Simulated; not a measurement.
ZrO2: Ge on a Zr site

Level of theory: PBE, no spin polarisation, scalar-relativistic; plane waves to 420 eV (PAW set soft_2), k-mesh 2×2×2 shifted by half a step.

The relaxed host crystal (Kohn–Sham gap 3.65 eV):

```
Zr O
1.0
     5.18957    0.00000   -0.01199
     0.00000    5.24208    0.00000
    -0.89213    0.00000    5.30374
Zr O
4 8
Direct
  0.72423 0.95621 0.78997
  0.72423 0.54379 0.28997
  0.27577 0.45621 0.71003
  0.27577 0.04379 0.21003
  0.06498 0.17365 0.85000
  0.06498 0.32635 0.35000
  0.54902 0.25675 0.02447
  0.45098 0.75675 0.47553
  0.54902 0.24325 0.52447
  0.45098 0.74325 0.97553
  0.93502 0.67365 0.65000
  0.93502 0.82635 0.15000
```

Supercell of 24 atoms, rows of the matrix [[-1,0,-1],[1,1,0],[1,-1,0]] times the cell vectors; Ge on a Zr site at (0.724, 0.956, 0.790) in fractions of the cell above. Atoms are relaxed at the host's cell. The cell loses 1 of its 8 Zr, so this is a heavily doped crystal.

Distances from the Ge atom (Å), by shell of the perfect crystal:

```
shell      perfect crystal    relaxed, charge 0
  2 O  2.07 (2.06 to 2.08)                 1.87
  3 O                 2.17  1.96 (1.94 to 1.99)
  2 O  2.28 (2.27 to 2.30)  2.65 (2.45 to 2.85)
```

```json
{"charge": "0", "gap of the cell on the mesh (eV)": "3.58", "carriers": "none in the bands"}
```

On this mesh the host's own supercell has a gap of 3.85 eV.

Formation energy of the neutral defect: 6.51 eV, taking atoms from and to the elements' standard states (no corrections for gases), so it belongs to those chemical potentials alone.

Caveats: semilocal functionals make gaps too small, which shifts levels too; small supercell, so energies and levels can be off by tenths of an eV; only one start was made, so other minima are possible.

Cost: 4 of the runs behind this (inputs of 12 to 24 atoms) took 1.1 to 22 s of wall time each, on 8 threads of Arm Neoverse V2. For example: PBE single point (24 atoms), 1.1 s; PBE cell relaxation (12 atoms), 20 s; PBE relaxation (24 atoms), 22 s. Launch command: `dft run input.yaml --threads 8 --pin off --max-ram 16384MiB --backend cpu --events-out ev --progress --plain --runs-dir out`. Each time covers all that its run computed. The machines were shared, so the times are rough. The program was a development build.
